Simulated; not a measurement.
Starting structure of a cell relaxation (symmetry kept):

```cif
data_structure
_symmetry_space_group_name_H-M 'P 1'
_symmetry_Int_Tables_number 1
_cell_length_a 3.6887
_cell_length_b 3.6887
_cell_length_c 9.1423
_cell_angle_alpha 90.000
_cell_angle_beta 90.000
_cell_angle_gamma 90.000
_cell_volume 124.40
loop_
_atom_site_label
_atom_site_type_symbol
_atom_site_fract_x
_atom_site_fract_y
_atom_site_fract_z
_atom_site_occupancy
Zr1 Zr 0.00000 0.50000 0.23018 1
Zr2 Zr 0.50000 0.00000 0.76982 1
Si1 Si 0.00000 0.00000 0.00000 1
Si2 Si 0.50000 0.50000 0.00000 1
Te1 Te 0.00000 0.50000 0.63257 1
Te2 Te 0.50000 0.00000 0.36743 1
```

All numbers below come from an electronic-structure code, DFT PBE+D3(BJ), scalar-relativistic, plane waves, PAW.

Settings: cutoff 420 eV, Γ-centred mesh 10×10×4 on the computed 6-atom cell, Gaussian smearing of 0.10 eV; no spin polarisation.

Task: What does it relax to?

Result: The volume stays the same within 0.01 Å³/atom to 20.73 Å³/atom, and the energy changes by under 0.1 meV/atom. Final structure:
```cif
data_structure
_symmetry_space_group_name_H-M 'P4/nmm:1'
_symmetry_Int_Tables_number 129
_cell_length_a 3.6887
_cell_length_b 3.6887
_cell_length_c 9.1423
_cell_angle_alpha 90.000
_cell_angle_beta 90.000
_cell_angle_gamma 90.000
_cell_volume 124.40
loop_
_atom_site_label
_atom_site_type_symbol
_atom_site_symmetry_multiplicity
_atom_site_Wyckoff_symbol
_atom_site_fract_x
_atom_site_fract_y
_atom_site_fract_z
_atom_site_occupancy
Zr1 Zr 2 c 0.00000 0.50000 0.23018 1
Si1 Si 2 a 0.00000 0.00000 0.00000 1
Te1 Te 2 c 0.00000 0.50000 0.63257 1
```

Cost: 1 run of about 0.74 core-minutes, on Intel Xeon Platinum 8259CL (Skylake/Cascade Lake) (shared hosts).